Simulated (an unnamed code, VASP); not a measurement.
# Zn36NO35 (N on an O site in ZnO): VASP beside the unnamed code, part 2 of 3

Aim: how closely do two programs agree when they are given the same cell, functional and k mesh? Of the first pair: The structure shown is the start of the unnamed-code relaxation below; VASP solves that cell, so the two are compared at the walk's first step.

VASP 6.6.1 and the unnamed code.

So far: The starting structure; the unnamed code: relaxation, PBEsol.

### 3. VASP: single point, PBEsol, start cell, pair 1

Level of this step: PBEsol; plane waves and PAW (Zn, O, N) (VASP).

The same cell, functional, mesh and smearing now go to VASP, with its own data sets.

Lines of VASP's logs that name or quote its potential files are left out.

Input file INCAR:

```
SYSTEM = Zn36NO35
PREC = Accurate
ENCUT = 520
EDIFF = 1E-06
NELM = 120
ISMEAR = -1
SIGMA = 0.01
LREAL = Auto
ALGO = Normal
GGA = PS
NELECT = 648
NBANDS = 376
LORBIT = 11
LWAVE = .FALSE.
LCHARG = .FALSE.
ISIF = 2
ISYM = 0
LASPH = .TRUE.
GGA_COMPAT = .FALSE.
EFERMI = MIDGAP
NCORE = 2
```

Input file POSCAR:

```
Zn36NO35
1.0
    9.6902224458      0.0000000000      0.0000000000
   -4.8451112229      8.3919788064      0.0000000000
    0.0000000000      0.0000000000     10.4281982789
Zn O N
36 35 1
Direct
    0.1121463527      0.2212614024      0.2489675523
    0.2216194808      0.1089665526      0.9993012216
    0.1122197703      0.2221008946      0.7515922492
    0.2217400938      0.1113047377      0.5018492035
    0.1097813334      0.5558441111      0.2513370891
    0.2208220941      0.4421376752      0.0004389061
    0.1131026955      0.5554277611      0.7501539375
    0.2210709256      0.4452067964      0.4988862755
    0.1124096148      0.8890221451      0.2515500693
    0.2215609816      0.7770878777      0.0018270654
    0.1090882926      0.8886988602      0.7493471826
    0.2199967535      0.7773810147      0.5001831439
    0.4458051405      0.2218165754      0.2512236467
    0.5556275898      0.1118071222      0.0018311888
    0.4438192421      0.2203603039      0.7511779878
    0.5576398006      0.1111528069      0.5000440978
    0.4436202101      0.5532305440      0.2502952984
    0.5543097466      0.4455808441      0.0000350971
    0.4448690828      0.5574706643      0.7510434488
    0.5551601433      0.4424466608      0.5008976489
    0.4449174413      0.8901795598      0.2516192088
    0.5560034244      0.7760721458      0.9994375826
    0.4429115632      0.8874490954      0.7513435006
    0.5543829299      0.7758172596      0.5010906832
    0.7791900845      0.2225348804      0.2485139744
    0.8894951270      0.1094496329      0.0003429164
    0.7762272784      0.2199225049      0.7503533008
    0.8880591339      0.1114514254      0.5016701697
    0.7769619143      0.5537763032      0.2512890463
    0.8879069924      0.4439556016      0.9982673901
    0.7760850402      0.5561285494      0.7497265387
    0.8875071485      0.4427969953      0.4987297768
    0.7781092098      0.8875103443      0.2487706822
    0.8868392739      0.7769340403      0.9990508428
    0.7785788555      0.8882428295      0.7484928644
    0.8874037485      0.7785645258      0.5004949906
    0.2241776318      0.1109339074      0.1892655804
    0.1119155506      0.2211905014      0.4382719697
    0.2207589839      0.1119538099      0.6891007255
    0.1133937288      0.2235481098      0.9400140598
    0.2219212329      0.4425496162      0.1904862131
    0.1106414534      0.5572132757      0.4401555165
    0.2234707399      0.4450145891      0.6878571742
    0.1095077453      0.5540591924      0.9382265026
    0.2211963526      0.7757817495      0.1905377081
    0.1094982734      0.8885052229      0.4408463358
    0.2220105640      0.7759117546      0.6904768981
    0.1130665176      0.8904156186      0.9404604456
    0.5557499031      0.1129906333      0.1885358283
    0.4448700524      0.2235170087      0.4410869334
    0.5575495627      0.1116243286      0.6904394036
    0.4439044858      0.2235230859      0.9406556854
    0.5547257346      0.4434826500      0.1912146228
    0.5554119000      0.4447321765      0.6913750398
    0.4437763990      0.5537897684      0.9407625112
    0.5578166261      0.7792638841      0.1899983053
    0.4457003720      0.8877775042      0.4392787591
    0.5533682157      0.7764075852      0.6887733440
    0.4446437502      0.8895646870      0.9376554548
    0.8886852605      0.1090370961      0.1900312928
    0.7765256853      0.2226833555      0.4407716345
    0.8908787059      0.1118192767      0.6884686892
    0.7784273639      0.2243990414      0.9388243049
    0.8867492806      0.4437129890      0.1902740001
    0.7791849789      0.5579041735      0.4397331042
    0.8903501214      0.4462732910      0.6883702062
    0.7758230010      0.5534823320      0.9390816839
    0.8908675198      0.7799012785      0.1893112259
    0.7763836451      0.8870195185      0.4383796585
    0.8905854170      0.7798194146      0.6902546161
    0.7758290116      0.8870348903      0.9387479734
    0.4450137169      0.5570301246      0.4523755565
```

Input file KPOINTS:

```
Points of the shifted mesh
1
Reciprocal
 0.2500000000  0.2500000000  0.2500000000 1
```

The projector-augmented-wave data sets are Zn, O and N (PBE family, release 64).

Launch:

```bash
$ mpirun -np 8 vasp_std
```

Numbers of over 12 decimals in the logs are rounded to 6 here.

Log:

```text
[banner, memory and clock lines left out]
running    8 mpi-ranks, on    1 nodes
[...]
|                                                                             |
|               ----> ADVICE to this user running VASP <----                  |
|                                                                             |
|     You enforced a specific xc type in the INCAR file but a different       |
|     [... a line on the potential file left out ...]
|     I HOPE YOU KNOW WHAT YOU ARE DOING!                                     |
|                                                                             |

 LDA part: xc-table for (Slater+PW92), standard interpolation
 POSCAR, INCAR and KPOINTS ok, starting setup
[...]
entering main loop
       N       E                     dE             d eps       ncg     rms          rms(c)
DAV:   1     0.972541308744E+04    0.97254E+04   -0.27388E+05   752   0.252E+03
DAV:   2     0.208853390011E+04   -0.76369E+04   -0.73354E+04   752   0.715E+02
DAV:   3    -0.699225013957E+02   -0.21585E+04   -0.20452E+04   760   0.294E+02
DAV:   4    -0.386203580458E+03   -0.31628E+03   -0.31091E+03   832   0.117E+02
DAV:   5    -0.398717556576E+03   -0.12514E+02   -0.12402E+02   824   0.241E+01BRMIX: very serious problems
 the old and the new charge density differ
 old charge density:   647.00000 new  648.00002
    0.610E+01
DAV:   6    -0.343065613442E+03    0.55652E+02   -0.18771E+02  1184   0.749E+01    0.375E+01
DAV:   7    -0.348126768492E+03   -0.50612E+01   -0.65690E+01   816   0.206E+01    0.232E+01
DAV:   8    -0.349028792412E+03   -0.90202E+00   -0.27394E+01  1144   0.254E+01    0.996E+00
DAV:   9    -0.346860123691E+03    0.21687E+01   -0.68931E+00  1272   0.155E+01    0.338E+00
[...]
DAV:  18    -0.346915775481E+03   -0.29951E-05   -0.27023E-05   936   0.584E-02    0.216E-02
DAV:  19    -0.346915771758E+03    0.37228E-05   -0.47881E-05   928   0.326E-02    0.132E-02
DAV:  20    -0.346915771384E+03    0.37422E-06   -0.87162E-06   760   0.987E-03
   1 F= -.34691577E+03 E0= -.34691577E+03  d E =0.000000E+00
```

From OUTCAR (step 3):

```text
 POSITION                                       TOTAL-FORCE (eV/Angst)
 -----------------------------------------------------------------------------------
      0.01469      1.85682      2.59628         0.030242      0.076969      0.296125
      1.61959      0.91445     10.42091         0.050928      0.236260      0.216409
      0.01133      1.86387      7.83775        -0.134231      0.424576     -0.256153
      1.60943      0.93407      5.23338         0.047020      0.223861     -0.331910
     -1.62932      4.66463      2.62099         0.290109     -0.254342      0.113048
     -0.00239      3.71041      0.00458        -0.051755      0.283098      0.212093
     -1.59512      4.66114      7.82275         0.006114     -0.233179     -0.237698
     -0.01485      3.73617      5.20248         1.021484      0.404201     -0.338865
     -3.21814      7.46066      2.62321        -0.113411      0.049233      0.030723
     -1.61810      6.52131      0.01905         0.145034     -0.069568     -0.122090
     -3.24875      7.45794      7.81434         0.376495      0.046914      0.045333
     -1.63468      6.52376      5.21601         0.395596      0.038084     -0.024904
      3.24523      1.86148      2.61981        -0.244644      0.232141      0.256169
      4.84244      0.93828      0.01910        -0.015647     -0.040013     -0.269610
[...]
-----------------------------------------------------------------------------------
    total drift:                                0.001508      0.014288     -0.042213

  FREE ENERGIE OF THE ION-ELECTRON SYSTEM (eV)
  ---------------------------------------------------
  free  energy   TOTEN  =      -346.9157713839 eV

  energy  without entropy=     -346.9157713839  energy(sigma->0) =     -346.91577138

[... 1 further part left out ...]
```

The run ends at a pressure of 2.62 GPa, with forces up to 2.0 eV/Å.

### 4. Comparison

Known differences besides the potentials themselves: the cutoff is 420 eV in the unnamed code and 520 eV in VASP (PREC = Accurate, projectors in real space); the unnamed code makes its cores anew for this functional, VASP keeps those of its PBE data sets. Total energies have different zeros and are not compared.

Forces on 7 of the 72 atoms, those with the largest forces and the largest differences (eV/Å; atoms numbered as in POSCAR):

```tsv
atom	unnamed code x, y, z	VASP x, y, z
Zn8	1.002, 0.400, -0.327	1.021, 0.404, -0.339
Zn17	-0.058, 0.295, 1.908	-0.062, 0.309, 1.956
Zn20	-0.976, 0.800, -0.300	-0.993, 0.823, -0.304
Zn24	0.063, -0.753, -0.450	0.066, -0.764, -0.460
O43	-0.353, -0.341, 0.835	-0.359, -0.350, 0.835
O58	0.199, 0.647, 0.853	0.206, 0.665, 0.853
N72	0.124, -0.483, -1.393	0.127, -0.491, -1.414
```

The forces differ by 8.7 meV/Å r.m.s., which is 2.6 % of the r.m.s. force of 0.334 eV/Å (both taken over all components). The cell carries a charge of -1 e against a uniform background, so its pressure also hangs on how the neutralising background is counted, and in a defect's cell a gap may be the spacing between its levels.

### 5. The unnamed code: relaxation, PBEsol

This run makes the geometry at which the two programs are then compared.

The structure compared here is the end of the unnamed-code relaxation.

This is the run of step 2 again, met here at its other cell.

### 6. VASP: single point, PBEsol, relaxed atoms in a fixed cell, pair 2

The same cell, functional, mesh and smearing now go to VASP, with its own data sets.

INCAR is that of step 3.

Input file POSCAR:

```
Zn36NO35
1.0
    9.6902224500     -0.0000000029      0.0000000000
   -4.8451112225      8.3919788115      0.0000000000
    0.0000000000      0.0000000000     10.4281982800
Zn O N
36 35 1
Direct
    0.1123293722      0.2249547744      0.2517818986
    0.2224323348      0.1107278537      0.0016914679
    0.1108754182      0.2219977715      0.7498382209
    0.2232704504      0.1127666013      0.4991188020
    0.1120837061      0.5543255231      0.2517172019
    0.2235056498      0.4445446548      0.9975919911
    0.1108113584      0.5559596594      0.7500097189
    0.2302485146      0.4482108492      0.4984866592
    0.1107469098      0.8889779062      0.2521300291
    0.2223043158      0.7773137845      0.0017856966
    0.1106762090      0.8889429265      0.7502384598
    0.2230367737      0.7764145480      0.4991700525
    0.4454895530      0.2248606986      0.2516931681
    0.5552926691      0.1103570611      0.0016644090
    0.4438628243      0.2219530027      0.7498965266
    0.5562005980      0.1107881589      0.5011319708
    0.4440923356      0.5558644804      0.2568103391
    0.5552022610      0.4444874013      0.9975920939
    0.4441474231      0.5554442122      0.7438289082
    0.5516908721      0.4475865247      0.4979596176
    0.4453991060      0.8875664715      0.2516896158
    0.5551352179      0.7762003734      0.9974774608
    0.4436939329      0.8887798133      0.7499406450
    0.5512002373      0.7692819919      0.4982809580
    0.7776281522      0.2221598609      0.2510452884
    0.8893231721      0.1104223919      0.0015943690
    0.7775003172      0.2221781898      0.7514904528
    0.8888289380      0.1107191366      0.5009859978
    0.7748141381      0.5542444316      0.2517199445
    0.8892057078      0.4444188393      0.0016369344
    0.7776697603      0.5558433553      0.7497843872
    0.8887403425      0.4433981974      0.5011288676
    0.7748879800      0.8875229085      0.2516984887
    0.8888896334      0.7772837531      0.0016402862
    0.7775855708      0.8887769676      0.7497413536
    0.8866597096      0.7762583695      0.4990450814
    0.2220911128      0.1112154259      0.1908764480
    0.1088514970      0.2205359769      0.4405477001
    0.2217133791      0.1105634471      0.6897477575
    0.1108273353      0.2205884021      0.9396934762
    0.2210338343      0.4440629405      0.1852430115
    0.1085836397      0.5543554559      0.4405378837
    0.2187146627      0.4429167427      0.6920801119
    0.1107491225      0.5559904321      0.9398609191
    0.2219642310      0.7777478155      0.1909643096
    0.1109884359      0.8885616418      0.4412148482
    0.2215828108      0.7780521161      0.6897891201
    0.1111642419      0.8885101062      0.9403118968
    0.5550998357      0.1109216407      0.1906138856
    0.4454700838      0.2199306138      0.4405056992
    0.5558294063      0.1112611906      0.6911071425
    0.4437886878      0.2204899198      0.9397669817
    0.5557627779      0.4438720910      0.1852735681
    0.5568195603      0.4427634201      0.6919173274
    0.4445779542      0.5550899416      0.9353920226
    0.5558123415      0.7788094810      0.1851020361
    0.4452084621      0.8910031715      0.4405355406
    0.5566236833      0.7807669160      0.6919306677
    0.4436219171      0.8888808108      0.9397810124
    0.8889081639      0.1109368596      0.1905137607
    0.7778867467      0.2217357708      0.4404108445
    0.8883255725      0.1113068726      0.6910257159
    0.7778964939      0.2218128138      0.9411928956
    0.8887461961      0.4446355874      0.1905946548
    0.7795784798      0.5541297799      0.4405262481
    0.8883130434      0.4438189463      0.6911138951
    0.7791820551      0.5559746414      0.9396733018
    0.8885063566      0.7776304039      0.1908368363
    0.7789828157      0.8907570411      0.4404740533
    0.8890514733      0.7779591786      0.6897053747
    0.7791231608      0.8889582327      0.9396171918
    0.4445270288      0.5548799198      0.4397590567
```

KPOINTS is that of step 3.

Launch:

```bash
$ mpirun -np 8 vasp_std
```

Log:

```text
[banner, memory and clock lines left out]
running    8 mpi-ranks, on    1 nodes
[...]
[... a notice as in an earlier step ...]

 LDA part: xc-table for (Slater+PW92), standard interpolation
 POSCAR, INCAR and KPOINTS ok, starting setup
[...]
entering main loop
       N       E                     dE             d eps       ncg     rms          rms(c)
DAV:   1     0.972953108221E+04    0.97295E+04   -0.27380E+05   752   0.252E+03
DAV:   2     0.207965370849E+04   -0.76499E+04   -0.73471E+04   752   0.714E+02
DAV:   3    -0.790477333058E+02   -0.21587E+04   -0.20353E+04   768   0.293E+02
DAV:   4    -0.387609044650E+03   -0.30856E+03   -0.30373E+03   832   0.117E+02
DAV:   5    -0.399156208256E+03   -0.11547E+02   -0.11452E+02   816   0.233E+01BRMIX: very serious problems
 the old and the new charge density differ
 old charge density:   647.00000 new  648.00003
    0.610E+01
DAV:   6    -0.343906553552E+03    0.55250E+02   -0.18941E+02  1184   0.739E+01    0.378E+01
DAV:   7    -0.348714714897E+03   -0.48082E+01   -0.63422E+01   824   0.199E+01    0.229E+01
DAV:   8    -0.349594474481E+03   -0.87976E+00   -0.25832E+01  1096   0.165E+01    0.991E+00
DAV:   9    -0.347491394897E+03    0.21031E+01   -0.71530E+00  1256   0.132E+01    0.244E+00
[...]
DAV:  17    -0.347596399746E+03    0.46474E-06   -0.36850E-05   848   0.326E-02    0.166E-02
DAV:  18    -0.347596397806E+03    0.19409E-05   -0.16212E-05   936   0.154E-02    0.835E-03
DAV:  19    -0.347596397717E+03    0.88257E-07   -0.22333E-06   456   0.815E-03
   1 F= -.34759640E+03 E0= -.34759640E+03  d E =0.000000E+00
```

OUTCAR, selected parts (step 6):

```text
 POSITION                                       TOTAL-FORCE (eV/Angst)
 -----------------------------------------------------------------------------------
     -0.00143      1.88782      2.62563        -0.004085      0.002655     -0.012406
      1.61893      0.92923      0.01764         0.001216      0.000513     -0.004090
     -0.00120      1.86300      7.81946        -0.003053     -0.006905      0.012408
      1.61717      0.94633      5.20491         0.006824     -0.005204      0.007989
     -1.59965      4.65189      2.62496        -0.002208      0.001823     -0.010623
      0.01195      3.73061     10.40309        -0.003127     -0.003335     -0.013742
     -1.61990      4.66560      7.82125        -0.010194      0.004406      0.012528
      0.05953      3.76138      5.19832         0.003541      0.000880      0.012112
     -3.23403      7.46028      2.62926        -0.002351      0.000328     -0.009074
     -1.61199      6.52320      0.01862         0.001960      0.000389     -0.005533
     -3.23455      7.45999      7.82364        -0.001986      0.000483      0.011754
     -1.60054      6.51565      5.20544         0.002498      0.002616      0.007610
      3.22742      1.88703      2.62471        -0.004574      0.001423     -0.011003
      4.84622      0.92611      0.01736         0.003254      0.001073     -0.005882
[...]
-----------------------------------------------------------------------------------
    total drift:                               -0.015187      0.024055      0.026687

  FREE ENERGIE OF THE ION-ELECTRON SYSTEM (eV)
  ---------------------------------------------------
  free  energy   TOTEN  =      -347.5963977173 eV

  energy  without entropy=     -347.5963977173  energy(sigma->0) =     -347.59639772

[... 1 part as in an earlier step ...]
```

The run ends at a pressure of 2.49 GPa, with forces up to 0.033 eV/Å.

### 7. Side by side

Both answers:

```tsv
quantity	unnamed code	VASP	difference
gap on the k mesh (eV)	1.856	1.844	+0.012
```

The largest component of a force difference here is 20 meV/Å. A gap on the mesh is an upper bound, since the band edges may lie between its points. The cell carries a charge of -1 e against a uniform background, so its pressure also hangs on how the neutralising background is counted, and in a defect's cell a gap may be the spacing between its levels.

(Continued in part 3 of 3.)

[Lines on the potential files, build, host, timing and source positions are cut from VASP's logs without a mark.]

[Logs are printed without paths, hosts, clocks, repeated set-up lines and the standing remarks that a program may print on its own settings, such as how far it seeks lower states.]

[Hosts, paths, dates, database ids (printed as entryN), source tags and the programs' standing remarks are cut or masked in the printed files.]

[VASP runs that did not converge can be left out without a line of their own.]
